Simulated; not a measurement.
ZnPt3, DFT, PBEsol, all-electron LAPW, scalar-relativistic, run on 1 thread of Arm Neoverse V1 on a shared host.

The cell comes from COD entry 1522607, which wasn't checked; take it as a given geometry. The listed cell was then made from it by scaling, straining or moving an atom.

Command: `dft run input.yaml --threads 1 --pin off --max-ram 4096MiB --backend cpu --events-out ev --progress --plain --runs-dir out`

```yaml
crystal:
  lattice:
    - [3.893, -0.019465, -0.019465]
    - [-0.019465, 3.893, -0.019465]
    - [-0.019465, -0.019465, 3.893]
  atoms:
    - { symbol: Zn, position: [0.0, 0.0, 0.0] }
    - { symbol: Pt, position: [0.0, 0.5, 0.5] }
    - { symbol: Pt, position: [0.5, 0.0, 0.5] }
    - { symbol: Pt, position: [0.5, 0.5, 0.0] }
kpoints:
  mp_grid: { grid: [9, 9, 9] }
  band_path:
    path:
      - [0.0, 0.0, 0.0]
      - [0.5, 0.0, 0.0]
      - [0.5, -0.5, 0.5]
      - [0.4901240068, -0.5098759932, 0.4901240068]
      - [0.4901240068, 0.4901240068, 0.4901240068]
      - [0.0, 0.0, 0.0]
      - [0.5, -0.5, 0.0]
    npoints: 5
scf:
  occupations: { method: fermi_dirac, width: 0.03 }
hamiltonian:
  xc: pbesol
  pseudopotentials: { kind: all_electron, lapw: { basis_error: 0.001 } }
output:
  forces: true
  stress: true
  eigenvalues: true
```

Problem. How large is the problem that the program sets up?

Solution. 85 irreducible k-points, 619 plane waves at Γ, 88 bands.

Problem. About how long does it take, and how much memory does it use?

Solution. 3.8 min of wall time for 12 SCF iterations, with a peak of 1.2 GiB. Times on shared machines scatter by tens of per cent.
